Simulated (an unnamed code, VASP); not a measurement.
This is a calculation of HfO2 for the unnamed code.

input.yaml

```yaml
crystal:
  lattice:
    - [5.6653715884, 0.0, 0.0]
    - [0.0, 3.398978246, 0.0]
    - [0.0, 0.0, 6.6325763118]
  atoms:
    - { symbol: Hf, position: [0.748682, 0.75, 0.607871] }
    - { symbol: Hf, position: [0.251318, 0.25, 0.392129] }
    - { symbol: Hf, position: [0.248682, 0.75, 0.892129] }
    - { symbol: Hf, position: [0.751318, 0.25, 0.107871] }
    - { symbol: O, position: [0.639499, 0.25, 0.4234] }
    - { symbol: O, position: [0.360501, 0.75, 0.5766] }
    - { symbol: O, position: [0.139499, 0.25, 0.0766] }
    - { symbol: O, position: [0.860501, 0.75, 0.9234] }
    - { symbol: O, position: [0.520794, 0.25, 0.841453] }
    - { symbol: O, position: [0.479206, 0.75, 0.158547] }
    - { symbol: O, position: [0.020794, 0.25, 0.658547] }
    - { symbol: O, position: [0.979206, 0.75, 0.341453] }
hamiltonian:
  xc: pbe
  pseudopotentials: { kind: paw }
kpoints:
  mp_grid: { grid: [5, 8, 4] }
scf:
  occupations: { method: fermi_dirac, width: 0.05 }
output:
  forces: true
  stress: true
  eigenvalues: true
```

Potentials or basis: unnamed-code PAW.

Run with:

```bash
$ dft run input.yaml --threads 4 --pin off --max-ram 11264MiB --backend cpu --events-out ev --progress --plain --runs-dir out
```

**Question.** Translate it to VASP 6.6.1. Potentials there: VASP PAW PBE potentials, release 64 (Hf_pv, O).

**Answer.** As run (the cutoff follows the program's own potentials):

The input INCAR:

```
SYSTEM = HfO2
PREC = Accurate
ENCUT = 520
EDIFF = 1E-7
ISMEAR = -1
SIGMA = 0.05
LREAL = .False.
LASPH = .True.
NELM = 80
ALGO = Normal
ISIF = 2
LWAVE = .False.
LCHARG = .False.
GGA = PE
NBANDS = 56
```

Contents of KPOINTS:

```
Automatic mesh
0
Gamma
  5 8 4
  0 0 0
```

The input POSCAR:

```
HfO2
1.0
    5.6653715884      0.0000000000      0.0000000000
    0.0000000000      3.3989782460      0.0000000000
    0.0000000000      0.0000000000      6.6325763118
Hf O
4 8
Direct
    0.7486820000      0.7500000000      0.6078710000
    0.2513180000      0.2500000000      0.3921290000
    0.2486820000      0.7500000000      0.8921290000
    0.7513180000      0.2500000000      0.1078710000
    0.6394990000      0.2500000000      0.4234000000
    0.3605010000      0.7500000000      0.5766000000
    0.1394990000      0.2500000000      0.0766000000
    0.8605010000      0.7500000000      0.9234000000
    0.5207940000      0.2500000000      0.8414530000
    0.4792060000      0.7500000000      0.1585470000
    0.0207940000      0.2500000000      0.6585470000
    0.9792060000      0.7500000000      0.3414530000
```

Potentials or basis: VASP PAW PBE potentials, release 64 (Hf_pv, O).

Command:

```sh
$ cat potpaw_PBE.64/Hf_pv/POTCAR potpaw_PBE.64/O/POTCAR > POTCAR
$ mpirun -np 1 vasp_std > vasp.out
```

Both were run:

|  | VASP | unnamed code | unnamed code less VASP |
| --- | --- | --- | --- |
| gap on the k mesh at the Fermi level (eV) | 3.28 | 3.33 | +0.052 |
| least direct gap on the mesh (eV) | 3.28 | 3.33 | +0.052 |
| pressure (GPa) | -14.5 | -11.2 | +3.21 |
| largest component of the traceless stress (GPa) | 0.38 | 0.35 | -0.027 |
| rms of the force components (eV/Å) | 0.155 | 0.125 | -0.0303 |

Atom by atom the forces differ by 0.031 eV/Å (rms over components). The two sets of potentials don't hold the same shells in valence.

Caveats: spin-orbit coupling is left out, which moves the levels of the heavy elements; an odd mesh through Γ misses points on the zone boundary, where band edges often lie (VASP); odd divisions of the mesh miss points on the zone boundary, where band edges often lie, so the gap on the mesh can be too wide (unnamed code); the pressure holds a Pulay correction of +0.9 GPa for the finite cutoff (unnamed code).

How long it took:

|  | unnamed code | VASP |
| --- | --- | --- |
| wall time | 10 s | not given |
| run on | 4 threads | 1 core |
| processor | Arm Neoverse V1 | Intel Xeon Platinum 8488C (Sapphire Rapids) |
| launch command | `dft run input.yaml --threads 4 --pin off --max-ram 11264MiB --backend cpu --events-out ev --progress --plain --runs-dir out` | `mpirun -np 1 vasp_std > vasp.out` |

Each run was timed once on a shared host, so it is rough. A time includes anything else that the run computed. The unnamed code was a development build.
